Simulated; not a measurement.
Input, command and steps of a relaxation.

```yaml
crystal:
  lattice:
    - [5.5389666589, 0.0, 0.0]
    - [-2.7694833294, 4.7968858373, 0.0]
    - [0.0, 0.0, 4.4859396485]
  atoms:
    - { symbol: Sr, position: [0.0, 0.0, 0.0] }
    - { symbol: Ag, position: [0.3333333333, 0.6666666667, 0.0] }
    - { symbol: Ag, position: [0.6666666667, 0.3333333333, 0.0] }
    - { symbol: Ag, position: [0.5, 0.0, 0.5] }
    - { symbol: Ag, position: [0.5, 0.5, 0.5] }
    - { symbol: Ag, position: [0.0, 0.5, 0.5] }
basis:
  ecutwfc: 500
kpoints:
  mp_grid: { grid: [6, 6, 8] }
hamiltonian:
  xc: r2scan
scf:
  occupations: { method: gaussian, width: 0.1 }
output:
  forces: true
  stress: true
  eigenvalues: true
relax:
  adjacent_minimum: "off"
  f_tol: 0.01
  max_steps: 60
  cell: { stress_tol: 0.1 }
```

```bash
dft run input.yaml --threads 1 --pin off --max-ram 2560MiB --backend cpu --events-out ev --progress --plain --runs-dir out
```

Method: DFT r2SCAN, scalar-relativistic, plane waves, PAW.

Of 5 frames 5 are shown, positions in Å and forces in eV/Å; the SCF threshold varies from step to step. Steps run on the plane waves of an earlier cell, with a Pulay correction in the pressure. The basis is chosen afresh for the last frame, the zero of the energies, and at times for earlier ones too; energy and pressure step there, also at an unchanged geometry.

```xyz
6
Lattice="5.5390 0.0000 0.0000 -2.7695 4.7969 0.0000 0.0000 0.0000 4.4859" Properties=species:S:1:pos:R:3:forces:R:3 pbc="T T T" step=1 free_energy_over_end_meV_per_atom=37.87 pressure_GPa=7.49
Sr    0.0000    0.0000    0.0000    0.0000    0.0000    0.0000
Ag    0.0000    3.1979    0.0000    0.0000    0.0000    0.0000
Ag    2.7695    1.5990    0.0000    0.0000    0.0000    0.0000
Ag    2.7695    0.0000    2.2430    0.0000    0.0000    0.0000
Ag    1.3847    2.3984    2.2430    0.0000    0.0000    0.0000
Ag   -1.3847    2.3984    2.2430    0.0000    0.0000    0.0000
6
Lattice="5.7533 0.0000 0.0000 -2.8767 4.9825 0.0000 0.0000 0.0000 4.7047" Properties=species:S:1:pos:R:3:forces:R:3 pbc="T T T" step=2 free_energy_over_end_meV_per_atom=8.83 pressure_GPa=-2.59
Sr    0.0000    0.0000    0.0000    0.0000    0.0000    0.0000
Ag    0.0000    3.3217    0.0000    0.0000    0.0000    0.0000
Ag    2.8767    1.6608    0.0000    0.0000    0.0000    0.0000
Ag    2.8767    0.0000    2.3523    0.0000    0.0000    0.0000
Ag    1.4383    2.4913    2.3523    0.0000    0.0000    0.0000
Ag   -1.4383    2.4913    2.3523    0.0000    0.0000    0.0000
6
Lattice="5.6895 0.0000 0.0000 -2.8448 4.9273 0.0000 0.0000 0.0000 4.6522" Properties=species:S:1:pos:R:3:forces:R:3 pbc="T T T" step=3 free_energy_over_end_meV_per_atom=1.23 pressure_GPa=-0.49
Sr    0.0000    0.0000    0.0000    0.0000    0.0000    0.0000
Ag    0.0000    3.2848    0.0000    0.0000    0.0000    0.0000
Ag    2.8448    1.6424    0.0000    0.0000    0.0000    0.0000
Ag    2.8448    0.0000    2.3261    0.0000    0.0000    0.0000
Ag    1.4224    2.4636    2.3261    0.0000    0.0000    0.0000
Ag   -1.4224    2.4636    2.3261    0.0000    0.0000    0.0000
6
Lattice="5.6765 0.0000 0.0000 -2.8382 4.9160 0.0000 0.0000 0.0000 4.6418" Properties=species:S:1:pos:R:3:forces:R:3 pbc="T T T" step=4 free_energy_over_end_meV_per_atom=0.93 pressure_GPa=-0.02
Sr    0.0000    0.0000    0.0000    0.0000    0.0000    0.0000
Ag    0.0000    3.2773    0.0000    0.0000    0.0000    0.0000
Ag    2.8382    1.6387    0.0000    0.0000    0.0000    0.0000
Ag    2.8382    0.0000    2.3209    0.0000    0.0000    0.0000
Ag    1.4191    2.4580    2.3209    0.0000    0.0000    0.0000
Ag   -1.4191    2.4580    2.3209    0.0000    0.0000    0.0000
6
Lattice="5.6765 0.0000 0.0000 -2.8382 4.9160 0.0000 0.0000 0.0000 4.6418" Properties=species:S:1:pos:R:3:forces:R:3 pbc="T T T" step=5 free_energy_over_end_meV_per_atom=0.00 pressure_GPa=0.02
Sr    0.0000    0.0000    0.0000    0.0000    0.0000    0.0000
Ag    0.0000    3.2773    0.0000    0.0000    0.0000    0.0000
Ag    2.8382    1.6387    0.0000    0.0000    0.0000    0.0000
Ag    2.8382    0.0000    2.3209    0.0000    0.0000    0.0000
Ag    1.4191    2.4580    2.3209    0.0000    0.0000    0.0000
Ag   -1.4191    2.4580    2.3209    0.0000    0.0000    0.0000
```

Time: 2.9 min on 1 thread of Arm Neoverse V1 (shared host), peak memory 0.86 GiB.